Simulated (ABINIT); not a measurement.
# ZrS (Fm-3m) in ABINIT: convergence with cutoff

Aim: find how far cutoff must go before the results for ZrS settle, at PBE. This setting moves, with any that are tied to it; all else stays.

Program: ABINIT 10.8.3 (patched build). These are calculated values, not measurements. Logs are shortened: lines on timing, memory, paths and dates and some standing lists are left out, and cuts for length are marked. The log counts tension as positive stress, the text compression.

**1. Starting point**

The structure is cubic, space group Fm-3m (No. 225). Conventional cell: a = 5.250 Å, b = 5.250 Å, c = 5.250 Å, α = 90.00°, β = 90.00°, γ = 90.00°. Zr (site symmetry m-3m) is surrounded by 6 S at 2.62 Å. S (site symmetry m-3m) is surrounded by 6 Zr at 2.62 Å.

**2. With cutoff 13 Ha**

run.abi

```
# Pseudopotentials
pp_dirpath "./"
pseudos "Zr.upf, S.upf"

# Structure
acell 3.7123106012 3.7123106012 3.7123106012 Angstrom
rprim
     0.0000000000     0.7071067812     0.7071067812
     0.7071067812     0.0000000000     0.7071067812
     0.7071067812     0.7071067812     0.0000000000
ntypat 2
znucl 40 16
natom 2
typat 1 2
xred
     0.0000000000     0.0000000000     0.0000000000
     0.5000000000     0.5000000000     0.5000000000

# Plane-wave basis
ecut 13.0

# k points
kptopt 1
ngkpt 9 9 9
nshiftk 1
shiftk 0.0 0.0 0.0

# Exchange and correlation
ixc 11

# Bands and occupations
nband 13
occopt 6
tsmear 0.1 eV

# SCF cycle
nstep 100
tolvrs 1.0e-10

# Output
iomode 3
prtwf 0
prtden 0
prteig 0
prtebands 0
enunit 2
```

Potentials or basis: PseudoDojo NC SR PBE v0.4.1 standard.

Started as:

```
$ abinit run.abi > log 2>&1
```

run.abo:

```text
.Version 10.8.3 of ABINIT
 Symmetries : space group Fm -3 m (#225); Bravais cF (face-center cubic)
================================================================================
 Values of the parameters that define the memory need of the present run
     intxc =       0    ionmov =       0      iscf =       7    lmnmax =       6
     lnmax =       6     mgfft =      24  mpssoang =       3    mqgrid =    3001
     natom =       2  nloc_mem =       1    nspden =       1   nspinor =       1
    nsppol =       1      nsym =      48    n1xccc =    2501    ntypat =       2
    occopt =       6   xclevel =       2
       mpw =         556          nfft =       13824          nkpt =          35
================================================================================
================================================================================

--------------------------------------------------------------------------------
------------- Echo of variables that govern the present computation ------------
--------------------------------------------------------------------------------
 -outvars: echo values of preprocessed input variables --------
            acell      7.0152503306E+00  7.0152503306E+00  7.0152503306E+00 Bohr
              amu      9.12240000E+01  3.20660000E+01
             ecut      1.30000000E+01 Hartree
           enunit           2
              ixc          11
         kptrlatt        9    0    0      0    9    0      0    0    9
          kptrlen      6.31372530E+01
            natom           2
            nband          13
            ngfft          24      24      24
             nkpt          35
            nstep         100
             nsym          48
           ntypat           2
           occopt           6
           prtden           0
        prtebands           0
           prteig           0
            prtwf           0
            rprim      0.0000000000E+00  7.0710678120E-01  7.0710678120E-01
[... 146 lines left out ...]
   2.00000    2.00000    2.00000    2.00000    2.00000    2.00000    2.00000    2.00000
   2.00000    2.00000    2.00000    2.00000    2.00000
 prteigrs : prtvol=0 or 1, do not print more k-points.

 Fermi (or HOMO) energy (eV) =  11.56641   Average Vxc (eV)= -11.53664
 Eigenvalues (   eV  ) for nkpt=  35  k points:
 kpt#   1, nband= 13, wtk=  0.00137, kpt=  0.0000  0.0000  0.0000 (reduced coord)
 -37.93261  -16.40718  -16.40718  -16.40718   -4.19481    8.07942    8.07942    8.07942
  10.25608   10.25608   10.25608   10.94832   10.94832
 prteigrs : prtvol=0 or 1, do not print more k-points.

--- !EnergyTerms
iteration_state     : {dtset: 1, }
comment             : Components of total free energy in Hartree
kinetic             :  1.82397701333859E+01
hartree             :  7.69918717557726E+00
xc                  : -1.32597395056428E+01
Ewald energy        : -4.95005823371954E+01
psp_core            :  2.05100921565543E+00
local_psp           : -3.37570470363305E+01
non_local_psp       :  6.92646159995567E+00
internal            : -6.16009407545945E+01
'-kT*entropy'       :  1.70037768232252E-05
total_energy        : -6.16009237508176E+01
total_energy_eV     : -1.67624652929272E+03
band_energy         : -4.62223467062713E+00
...

 Cartesian components of stress tensor (hartree/bohr^3)
  sigma(1 1)=  1.52897553E-03  sigma(3 2)=  0.00000000E+00
  sigma(2 2)=  1.52897553E-03  sigma(3 1)=  0.00000000E+00
  sigma(3 3)=  1.52897553E-03  sigma(2 1)=  0.00000000E+00

-Cartesian components of stress tensor (GPa)         [Pressure= -4.4984E+01 GPa]
- sigma(1 1)=  4.49840131E+01  sigma(3 2)=  0.00000000E+00
- sigma(2 2)=  4.49840131E+01  sigma(3 1)=  0.00000000E+00
- sigma(3 3)=  4.49840131E+01  sigma(2 1)=  0.00000000E+00

== END DATASET(S) ==============================================================
================================================================================

 -outvars: echo values of variables after computation  --------
            acell      7.0152503306E+00  7.0152503306E+00  7.0152503306E+00 Bohr
           etotal     -6.1600923751E+01
            fcart     -0.0000000000E+00 -0.0000000000E+00 -0.0000000000E+00
                      -0.0000000000E+00 -0.0000000000E+00 -0.0000000000E+00
            rprim      0.0000000000E+00  7.0710678120E-01  7.0710678120E-01
                       7.0710678120E-01  0.0000000000E+00  7.0710678120E-01
                       7.0710678120E-01  7.0710678120E-01  0.0000000000E+00
           strten      1.5289755291E-03  1.5289755291E-03  1.5289755291E-03
                       0.0000000000E+00  0.0000000000E+00  0.0000000000E+00
           xangst      0.0000000000E+00  0.0000000000E+00  0.0000000000E+00
                       2.6250000000E+00  2.6250000000E+00  2.6250000000E+00
             xred      0.0000000000E+00  0.0000000000E+00  0.0000000000E+00
                       5.0000000000E-01  5.0000000000E-01  5.0000000000E-01
 Calculation completed.
```

Run time: 8.1 s. Hardware: 1 thread of Arm Neoverse V1, shared host; peak memory 0.06 GiB.

What came out:

- Free energy: -1676.2465 eV
- Band gap on the k mesh: none (metal or under the smearing width)
- Valence electrons inside the program's atomic spheres: Zr 8.39; S 3.98

**3. With cutoff 16.5 Ha**

run.abi: that of step 2 with these lines changed.

```diff
@@ -19,3 +19,3 @@
 # Plane-wave basis
-ecut 13.0
+ecut 16.5
```

Potentials or basis: PseudoDojo NC SR PBE v0.4.1 standard.

Started as:

```
$ abinit run.abi > log 2>&1
```

Wall time 11 s (1 thread of Arm Neoverse V1, shared host); peak memory 0.06 GiB.

The run converged. Its results:

| Item | Value |
| --- | --- |
| Free energy | -1679.0085 eV |
| Band gap on the k mesh | none (metal or under the smearing width) |
| Valence electrons inside the program's atomic spheres | Zr 8.44; S 4.04 |

**4. With cutoff 20 Ha**

run.abi: that of step 3 with these lines changed.

```diff
@@ -19,3 +19,3 @@
 # Plane-wave basis
-ecut 16.5
+ecut 20.0
```

Started as:

```
$ abinit run.abi > log 2>&1
```

Run time: 15 s. Hardware: 1 thread of Arm Neoverse V1, shared host; peak memory 0.06 GiB.

Results (log left out):

```
Free energy                                           : -1680.0941 eV
Band gap on the k mesh                                : none (metal or under the smearing width)
Valence electrons inside the program's atomic spheres : Zr 8.46; S 4.07
```

**5. With cutoff 23 Ha**

run.abi: that of step 4 with these lines changed.

```diff
@@ -19,3 +19,3 @@
 # Plane-wave basis
-ecut 20.0
+ecut 23.0
```

Started as:

```
$ abinit run.abi > log 2>&1
```

Wall time 17 s (1 thread of Arm Neoverse V1, shared host); peak memory 0.06 GiB.

Results (log left out):

- Free energy: -1680.4229 eV
- Band gap on the k mesh: none (metal or under the smearing width)
- Valence electrons inside the program's atomic spheres: Zr 8.43; S 4.04

**6. With cutoff 28 Ha**

run.abi: that of step 5 with these lines changed.

```diff
@@ -19,3 +19,3 @@
 # Plane-wave basis
-ecut 23.0
+ecut 28.0
```

Potentials or basis: PseudoDojo NC SR PBE v0.4.1 standard.

Started as:

```
$ abinit run.abi > log 2>&1
```

Wall time 24 s (1 thread of Arm Neoverse V1, shared host); peak memory 0.07 GiB.

The run converged. Its results:

```yaml
Free_energy: -1680.5502 eV
Band_gap_on_the_k_mesh: none (metal or under the smearing width)
Valence_electrons_inside_the_program's_atomic_spheres: Zr 8.44; S 4.04
```

**7. With cutoff 33 Ha**

run.abi: that of step 6 with these lines changed.

```diff
@@ -19,3 +19,3 @@
 # Plane-wave basis
-ecut 28.0
+ecut 33.0
```

Started as:

```
$ abinit run.abi > log 2>&1
```

Run time: 32 s. Hardware: 1 thread of Arm Neoverse V1, shared host; peak memory 0.08 GiB.

It converged, with:

| Quantity | Value |
| --- | --- |
| Free energy | -1680.5599 eV |
| Pressure | -1.6 GPa |
| Band gap on the k mesh | none (metal or under the smearing width) |
| Valence electrons inside the program's atomic spheres | Zr 8.42; S 4.02 |

**8. With cutoff 38 Ha**

run.abi: that of step 7 with these lines changed.

```diff
@@ -19,3 +19,3 @@
 # Plane-wave basis
-ecut 33.0
+ecut 38.0
```

Started as:

```
$ abinit run.abi > log 2>&1
```

Run time: 39 s. Hardware: 1 thread of Arm Neoverse V1, shared host; peak memory 0.09 GiB.

Results (log left out):

* Free energy: -1680.5603 eV
* Pressure: -1.6 GPa
* Band gap on the k mesh: none (metal or under the smearing width)
* Valence electrons inside the program's atomic spheres: Zr 8.42; S 4.02

**9. With cutoff 44.5 Ha**

run.abi: that of step 8 with these lines changed.

```diff
@@ -19,3 +19,3 @@
 # Plane-wave basis
-ecut 38.0
+ecut 44.5
```

Potentials or basis: PseudoDojo NC SR PBE v0.4.1 standard.

Started as:

```
$ abinit run.abi > log 2>&1
```

Run time: 54 s. Hardware: 1 thread of Arm Neoverse V1, shared host; peak memory 0.1 GiB.

It converged, with:

```
Free energy                                           : -1680.5606 eV
Pressure                                              : -1.6 GPa
Band gap on the k mesh                                : none (metal or under the smearing width)
Valence electrons inside the program's atomic spheres : Zr 8.42; S 4.05
```

**10. With cutoff 53 Ha**

run.abi: that of step 9 with these lines changed.

```diff
@@ -19,3 +19,3 @@
 # Plane-wave basis
-ecut 44.5
+ecut 53.0
```

Started as:

```
$ abinit run.abi > log 2>&1
```

Wall time 66 s (1 thread of Arm Neoverse V1, shared host); peak memory 0.12 GiB.

It converged, with:

* Free energy: -1680.5608 eV
* Pressure: -1.6 GPa
* Band gap on the k mesh: none (metal or under the smearing width)
* Valence electrons inside the program's atomic spheres: Zr 8.44; S 4.04

**11. The series at a glance**

```
 cutoff  energy less the tightest run (meV/atom)  SCF cycles  CPU time (s)  peak memory (GiB)
  13 Ha                                  2157.15           8           8.1               0.06
16.5 Ha                                   776.19           8            11               0.06
  20 Ha                                   233.34           8            15               0.06
  23 Ha                                    68.95           8            17               0.06
  28 Ha                                     5.31           8            24               0.07
  33 Ha                                     0.46           8            32               0.08
  38 Ha                                     0.28           9            38               0.09
44.5 Ha                                     0.11           9            54                0.1
  53 Ha                                     0.00           9            65               0.12
```

Against the tightest run, the energy stays within 1 meV/atom from 33 Ha on. The tightest run that finished is the yardstick and may itself not be fully converged.
